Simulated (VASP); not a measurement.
Crystal: TaRu.

```
Ta Ru
1.0
     1.65412   -2.34161    0.00000
     1.65412    2.34161    0.00000
     0.00000    0.00000    4.16242
Ta Ru
1 1
Direct
  0.50000 0.50000 0.50000
  0.00000 0.00000 0.00000
```

The cell comes from a database or a generator and needn't be the stable form of this composition.

| Item | Value |
| --- | --- |
| Program | VASP 6.6.1 |
| Task | relaxation of cell and atoms |
| Functional | LDA |
| Potentials or basis | VASP PAW LDA potentials, release 64 (Ta_pv, Ru_pv) |
| Cutoff | 600 eV |
| k mesh | 8 × 8 × 6 |
| Occupations | fermi-dirac, width 0.05 eV |
| Spin | no spin polarisation |

At the start: pressure -13.2 GPa; volume 16.12 Å³/atom.

Question: How do energy, volume and symmetry change on relaxing?

Answer: Over 13 steps the energy falls by 37.4 meV/atom and the volume is 15.24 Å³/atom (-5.4 %); space group Cmmm (No. 65, to 0.05 Å).

The path:
```tsv
step	energy change (eV)	largest force (eV/Å)	pressure (GPa)	volume (Å³)
1	0.0000	0.0000	-13.15	32.24
2	0.5461	0.0000	54.66	26.45
3	-0.0718	0.0000	-0.81	30.67
4	-0.0721	0.0000	-0.13	30.59
5	-0.0721	0.0000	0.17	30.56
6	-0.0745	0.0000	0.20	30.50
7	-0.0745	0.0000	0.19	30.50
8	-0.0745	0.0000	0.18	30.50
9	-0.0745	0.0000	-0.41	30.57
10	-0.0745	0.0000	-0.12	30.54
11	-0.0746	0.0000	-0.12	30.53
12	-0.0747	0.0000	-0.05	30.52
13	-0.0747	0.0000	0.16	30.49
```

Final structure:
```
Ta Ru
1.0
     1.61951   -2.28106    0.00000
     1.61951    2.28106    0.00000
     0.00000    0.00000    4.12673
Ta Ru
1 1
Direct
  0.50000 0.50000 0.50000
  0.00000 0.00000 0.00000
```

Time and hardware: the LDA cell relaxation behind this (2 atoms in its input) took 4.7 min (wall time) on one MPI rank of Intel Xeon Platinum 8259CL (Skylake/Cascade Lake). Command: `mpirun -np 1 vasp_std > vasp.out`. The host was shared, so the time is rough.
